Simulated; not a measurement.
# LiO (P4/mmm): band structure with PBEsol

Aim: the band structure of LiO with PBEsol.

All numbers are computed with an electronic-structure code; they aren't measurements. Logs are shortened: lines on timing, memory, paths and dates and some standing lists are left out, and cuts for length are marked.

**1. The structure**

Symmetry: P4/mmm, No. 123, tetragonal system. Conventional cell: a = 2.672 Å, b = 2.672 Å, c = 2.132 Å, α = 90.00°, β = 90.00°, γ = 90.00°. O (site symmetry 4/mmm) is surrounded by 2 O at 2.13 Å and 8 Li at 2.17 Å. Li (site symmetry 4/mmm) has 2 Li at 2.13 Å and 8 O at 2.17 Å as nearest neighbours.

The cell comes from a database or a generator and needn't be the stable form of this composition.

**2. Band structure, PBEsol**

input.yaml reads:

```yaml
crystal:
  lattice:
    - [2.671606, 0.0, 0.0]
    - [0.0, 2.671606, 0.0]
    - [0.0, 0.0, 2.131882]
  atoms:
    - { symbol: O, position: [0.5, 0.5, 0.5] }
    - { symbol: Li, position: [0.0, 0.0, 0.0] }
kpoints:
  mp_grid: { grid: [10, 10, 12] }
  band_path:
    path:
      - [0.0, 0.0, 0.0]
      - [0.0, 0.5, 0.0]
      - [0.5, 0.5, 0.0]
      - [0.0, 0.0, 0.0]
      - [0.0, 0.0, 0.5]
      - [0.0, 0.5, 0.5]
      - [0.5, 0.5, 0.5]
      - [0.0, 0.0, 0.5]
    npoints: 6
scf:
  occupations: { method: fermi_dirac, width: 0.05 }
hamiltonian:
  xc: pbesol
  pseudopotentials: { kind: all_electron, lapw: { basis_error: 0.001 } }
output:
  forces: true
  stress: true
  eigenvalues: true
```

Potentials or basis: all-electron LAPW, scalar-relativistic.

On the command line:

```sh
$ dft run input.yaml --threads 1 --pin off --max-ram 3072MiB --backend cpu --events-out ev --progress --plain --runs-dir out
```

The program printed:

```text
Warning: RAYON_NUM_THREADS=1 ignored (pool sized by the plan → 1); use --threads N
LAPW: plane waves up to 8.871 Å⁻¹, error target 1.0e-3 eV per atom; small_component_spin mean_spin; Li in spheres of 1.066 Å, 3 of its electrons in bands, Dirac shells []; O in spheres of 1.066 Å, 6 of its electrons in bands, Dirac shells [] (how accurate: hamiltonian.pseudopotentials.lapw.basis_error, Limitations)
Engine: dft, aarch64-unknown-linux-gnu
Pseudopotentials: kind: all_electron
Pseudopotential: O, LAPW, valence charge 6, lapw/all_electron/scalar/gaussian/O, Koelling and Harmon's equation, gaussian nucleus
Pseudopotential: Li, LAPW, valence charge 3, lapw/all_electron/scalar/gaussian/Li, Koelling and Harmon's equation, gaussian nucleus
Functional definition: PBEsol
  exchange = pbesol_x
  correlation = pbesol_c
Crystal: 2 atoms, lattice volume = 15.216 Å³
Basis set: ecut = 299.7937407754374 eV, 163 PW (Γ), exchange–correlation at level 2
Bands: 9, of which v1, the nominal top of the filled ones, is band 5 counted from 1 (4 counted from 0)
Symmetry: 16 space group operations
Space group: P4/mmm (ITA 123), of the structure as read, at distance tolerance 2.5e-5 Å
k-points: 147 of 1200
Non-local potential: O, projectors of the file, none
Non-local potential: Li, projectors of the file, none
Initial density: superposition of atomic densities (chi_scale 0.1, normalization cell, long waves kept (reshape's long-wave potential 0.00 eV rms))
Initial wavefunctions: plane waves of lowest kinetic energy (no species holds an atomic orbital)
Functional: x = pbesol(κ = 0.804, μ = 0.12345679012345678), c = pbesol(β = 0.046)
iter 1 solved again at ethr=3.12e-3 eV; its pass at ethr=1.00e-1 eV (dr2=2.81e-1 eV) is discarded
SCF iter   1: F=—  HF=-2244.616764 eV  |F-HF|=—  |Δ(HF+E_count)|=         —  Δρ=4.64e-2  dr2=2.81e-1  ethr=3.12e-3  ⟨swp⟩=2.1  Hψ=9715  notcnv=0
preconditioner: auto → none  [metal: Δε(μ)=0.022 eV  Ē_g=20.597 eV  σ=0.050 eV  W_gap=0.11  n_scr=4 (ndim 8)  ℏωp=25.2 eV  f_vac=0.000  D(μ)=0.73/eV (n_scr^D=4)  sad-step TF]
SCF iter   2: F=—  HF=-2244.369898 eV  |F-HF|=—  |Δ(HF+E_count)|=   2.47e-1  Δρ=1.99e-2  dr2=5.80e-2  ethr=3.12e-3  ⟨swp⟩=2.0  Hψ=3972  notcnv=0  defer=2
SCF iter   3: F=—  HF=-2244.353094 eV  |F-HF|=—  |Δ(HF+E_count)|=   1.68e-2  Δρ=7.64e-3  dr2=1.08e-2  ethr=6.44e-4  ⟨swp⟩=2.0  Hψ=3925  notcnv=0  defer=1
iter 4 solved again at ethr=1.57e-6 eV; its pass at ethr=1.20e-4 eV (dr2=1.42e-4 eV) is discarded
SCF iter   4: F=—  HF=-2244.353583 eV  |F-HF|=—  |Δ(HF+E_count)|=         —  Δρ=1.06e-3  dr2=1.42e-4  ethr=1.57e-6  ⟨swp⟩=2.0  Hψ=6213  notcnv=0
the basis was enlarged: its passes take 159.8 KiB over the memory plan, 1 of 1 planned eigensolver slots
SCF iter   5: F=—  HF=-2244.353618 eV  |F-HF|=—  |Δ(HF+E_count)|=   3.53e-5  Δρ=1.72e-4  dr2=3.22e-6  ethr=1.57e-6  ⟨swp⟩=2.0  Hψ=3382  notcnv=0
SCF iter   6: F=—  HF=-2244.353623 eV  |F-HF|=—  |Δ(HF+E_count)|=   4.39e-6  Δρ=3.48e-5  dr2=1.20e-7  ethr=3.58e-8  ⟨swp⟩=2.6  Hψ=3465  notcnv=0
SCF iter   7: F=-2244.353622 eV  HF=-2244.353622 eV  |F-HF|=1.60e-9  |Δ(HF+E_count)|=   1.96e-7  Δρ=2.44e-6  dr2=7.96e-10  ethr=1.34e-9  ⟨swp⟩=2.2  Hψ=3376  notcnv=0
SCF 1 converged in 7 iterations: F = -2244.353622 eV  dr2 = 7.96e-10
NSCF: frozen V_eff on 43 k-points
SCF converged after 7 iterations
Free energy (F): -2244.353622 eV
Harris-Foulkes:  -2244.353622 eV  (|F-HF|=1.60e-9)
Internal energy: -2244.344222 eV  (E = F + TS)
E sigma→0 (E₀):  -2244.348922 eV
Entropy (-TS):   -0.009401 eV (-4.700 meV/atom)
Fermi energy:    4.325409 eV
--- Per-component energies (eV) ---
  E_band       = -92.326156
  E_kinetic    = 2236.519731
  E_xc         = -273.959330
  E_electrostatic = -4206.904624  (all electrons and nuclei)
  E_smearing   = -0.009401  (= −TS)
  E_closure    = 0.000000  (closes the sum)
  E_atoms      = -2235.052271  (free atoms, spherical and without spin; not in F)
  Σ components = -2244.353622   (vs F -2244.353622, Δ=0.00e0)
  Basis errors (estimates in eV, not in F): energy 1.7e-4 per atom: plane waves 1.3e-4 (6.9e-5 summed), levels above the bands 2.4e-165, relativity 5.2e-8, radial functions 4.4e-5, core shells 1.6e-6; eigenvalues (radial functions only) 2.4e-4; not estimated: angular momenta, meshes, grids; target (lapw.basis_error) 1.0e-3; muffin-tin radii Li 1.066 Å, O 1.066 Å
--- Forces (eV/Å), atoms counted from 1 ---
  atom   1  O      0.00000000     0.00000000     0.00000000
  atom   2  Li    -0.00000000     0.00000000     0.00000000
  max |Σ_I F_I| component: 2.03e-31 eV/Å
--- Stress (GPa, compression-positive) ---
       -3.737988       0.000000       0.000000
        0.000000      -3.737988       0.000000
        0.000000       0.000000      -9.652074
  P = ⅓ Tr σ = -5.7093 GPa (-57.093 kbar)
--- Band table (eV; the first three rows and the last of 147) ---
  k-point 0: bands = ["-38.7999", "-13.9565", "3.0048", "3.0048", "6.1541", "12.7174", "18.8479", "23.1829", "23.1829"]
  k-point 1: bands = ["-38.7852", "-13.8349", "3.0979", "3.0979", "5.5849", "12.7857", "19.0764", "23.2143", "23.2143"]
  k-point 2: bands = ["-38.7448", "-13.4828", "3.3600", "3.3600", "4.1467", "12.9005", "19.7618", "23.2720", "23.2720"]
  k-point 146: bands = ["-38.5248", "-10.2657", "0.1011", "2.5319", "2.5319", "13.1840", "14.5802", "14.5802", "28.2254"]
```

Wall time 17 s (1 thread of Arm Neoverse N1, shared host); peak memory 0.32 GiB.

Results:

```yaml
Free_energy: -2244.3536 eV
Pressure: -5.7 GPa
Band_gap_along_the_path: none (metal or under the smearing width)
```

Levels at the corners of the path, in eV from the Fermi level:
```tsv
point	band 1	band 2	band 3	band 4	band 5	band 6	band 7	band 8	band 9
Γ	-43.13	-18.28	-1.32	-1.32	1.83	8.39	14.52	18.86	18.86
X	-43.08	-17.75	-4.67	-0.70	2.05	9.27	14.22	15.76	24.55
M	-43.05	-16.94	-4.59	-4.59	2.21	11.24	14.19	14.19	23.91
Γ	-43.13	-18.28	-1.32	-1.32	1.83	8.39	14.52	18.86	18.86
Z	-42.90	-15.87	-5.45	0.26	0.26	8.47	16.47	18.44	18.44
R	-42.87	-15.15	-5.12	-2.97	0.57	12.34	12.58	15.16	18.88
A	-42.85	-14.59	-4.22	-1.79	-1.79	8.86	10.25	10.25	23.90
Z	-42.90	-15.87	-5.45	0.26	0.26	8.47	16.47	18.44	18.44
```

Caveat: an odd number of electrons without spin polarisation forces a metal; a magnetic or distorted state may lie lower.
